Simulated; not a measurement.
## NdH2: phonons with PBEsol

NdH2:

```
Nd H
1.0
     0.00000    2.73500    2.73500
     2.73500    0.00000    2.73500
     2.73500    2.73500    0.00000
Nd H
1 2
Direct
  0.00000 0.00000 0.00000
  0.75000 0.75000 0.75000
  0.25000 0.25000 0.25000
```

- Program: an electronic-structure code
- Task: phonons
- Functional: PBEsol
- Potentials or basis: built-in PAW
- Cutoff: 420 eV (not typed: the program's choice for these potentials)
- k mesh: 6 × 6 × 6
- Occupations: fermi-dirac, width 0.05 eV
- Spin: collinear spin, ferromagnetic start
- Starting moments: [3.0, 0.0, 0.0] μB

```yaml
Band_gap_on_the_k_mesh: none (metal or under the smearing width)
Net_moment: 3.64 μB per cell
Absolute_moment: 3.71 μB per cell
Site_moments: Nd +3.13; H +0.01 μB
```

Levels at points of the mesh, in eV from the Fermi level:
Spin up:
```tsv
k point	band 8	band 9	band 10	band 11	band 12	band 13
(0.00, 0.00, 0.00)	-0.13	-0.13	0.16	0.16	0.16	1.33
(0.00, 0.00, -0.50)	-0.34	-0.12	0.05	0.34	0.34	0.73
(0.00, -0.50, -0.50)	-0.33	-0.33	-0.33	0.32	0.32	0.57
(-0.50, 0.00, -0.50)	-0.33	-0.33	-0.33	0.32	0.32	0.57
```
Spin down:
| k point | band 2 | band 3 | band 4 | band 5 | band 6 | band 7 | band 8 | band 9 | band 10 | band 11 |
| --- | --- | --- | --- | --- | --- | --- | --- | --- | --- | --- |
| (0.00, 0.00, 0.00) | -16.78 | -16.78 | -16.78 | -6.33 | -1.71 | 1.81 | 1.81 | 1.81 | 1.93 | 1.93 |
| (0.00, 0.00, -0.50) | -17.71 | -16.89 | -16.89 | -4.90 | -2.22 | 1.62 | 2.01 | 2.01 | 2.02 | 2.02 |
| (0.00, -0.50, -0.50) | -17.70 | -17.07 | -17.07 | -4.34 | -2.25 | -0.90 | 2.02 | 2.03 | 2.03 | 2.26 |
| (-0.50, 0.00, -0.50) | -17.70 | -17.07 | -17.07 | -4.34 | -2.25 | -0.90 | 2.02 | 2.03 | 2.03 | 2.26 |

Run time: 7.6 s on 2 threads of AMD EPYC 7R13 Processor (Zen 3), on a shared host, peak memory 0.47 GiB.

Caveat: the magnetic or orbital state may not be the lowest; this version of the program is known to err on some quantities of such runs, which are left out of the summary and shouldn't be taken from the log; spin-orbit coupling is left out, which moves the levels of the heavy elements; without U or exact exchange the f levels are misplaced, which can close gaps and shift moments and volumes. The state reached can hang on the start; a lower one may exist.
